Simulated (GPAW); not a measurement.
Runs of GPAW 26.7.0 on Cu2O (Cuprite). Symmetry: Pn-3m, No. 224, cubic system. The conventional cell has a = 4.260 Å, b = 4.260 Å, c = 4.260 Å, α = 90.00°, β = 90.00°, γ = 90.00°. Around Cu (site symmetry -3m) lie 2 O at 1.84 Å. O (site symmetry -43m) is surrounded by 4 Cu at 1.84 Å. 

| task | level | potentials or basis | band path | band points | eigensolver | gap on the mesh (eV) | V0 of scaled cells (Å³/atom) | B0 (GPa) |
| --- | --- | --- | --- | --- | --- | --- | --- | --- |
| equation of state | revPBE+D3(BJ) | the program's PAW data sets (release 1.2.1) made for this functional, pw | - | - | - | - | 13.09 | (a) |
| band structure | RPBE | the program's PAW data sets (release 1.2.1) made for this functional, pw | GXMGRX,MR | 100 | - | 0.55 | - | - |
| equation of state | BLYP+D4 | PAW data sets generated in the run's folder for this functional, pw | - | - | davidson | - | 13.10 | (c) |
| equation of state | C09-vdW | GPAW PAW data sets (gpaw-data 1.2.1), pw | - | - | - | - | 13.13 | 122 |
| band structure | BEEF-vdW | GPAW PAW data sets (gpaw-data 1.2.1), pw | GXMGRX,MR | 80 | - | (b) | - | - |

Alike in all rows: no spin polarisation; cell as given; k mesh 5 × 5 × 5; cutoff (eV) 800; smearing fermi-dirac 0.05 eV.

Question: Fill in the values left out.

Answer: (a) 118; (b) 0.63; (c) 117.

Caveats: with these Cu and Au data sets, volumes or pressures lay over 1.5 % or 2 GPa off other programs in two to four cells of ten (some runs); the run has no spin polarisation (some runs); the PAW data sets were made with another functional, which shifts forces and pressure a little (some runs).

Wall-clock times with 6 atoms in the input: BEEF-vdW band structure, 3.9 min; BLYP+D4 equation of state, 4.4 min; C09-vdW equation of state, 4.5 min; RPBE band structure, 4.7 min; revPBE+D3(BJ) equation of state, 4.8 min. They ran on one thread of Arm Neoverse V2. This isn't a like-for-like benchmark. The hosts were shared, so the times are rough.
